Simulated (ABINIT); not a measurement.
MgTe:

```xyz
2
Lattice="0.0000 2.9724 2.9724 2.9724 0.0000 2.9724 2.9724 2.9724 0.0000" Properties=species:S:1:pos:R:3 pbc="T T T"
Te    2.9724    2.9724    2.9724
Mg    0.0000    0.0000    0.0000
```

The cell comes from a database or a generator and needn't be the stable form of this composition.

Program: ABINIT 10.8.3 (patched build). Alike in all runs: task band structure; no spin polarisation; cell as given; k mesh 8 × 8 × 8; smearing fermi-dirac 0.05 eV.

**Question.** Order these runs on this cell by their band gap on the k mesh, lowest first.
A. level TB-mBJ; potentials or basis JTH PAW LDA v2.0; cutoff (eV) 626; fine-grid cutoff 1224.51 eV
B. level r2SCAN; potentials or basis JTH PAW PBE v2.0; cutoff (eV) 626; fine-grid cutoff 1224.51 eV
C. level PBEsol; potentials or basis JTH PAW PBE v2.0; cutoff (eV) 517; fine-grid cutoff 1034.03 eV

**Answer.** C (0.39 eV), B (0.95 eV), A (1.21 eV).

Caveats: spin-orbit coupling is left out, which moves the levels of the heavy elements; the constant c of TB-mBJ comes from the pseudo density here, which moves gaps by up to 0.3 eV between sets of potentials (some runs).

Wall times with 2 atoms in the input: PBEsol band structure, 51 s; r2SCAN band structure, 4.3 min; TB-mBJ band structure, 6.8 min. They ran on one thread of Arm Neoverse V2. Launch command: `abinit run.abi > log 2>&1`. The times give a sense of scale, and aren't a controlled comparison. The hosts were shared with other jobs.
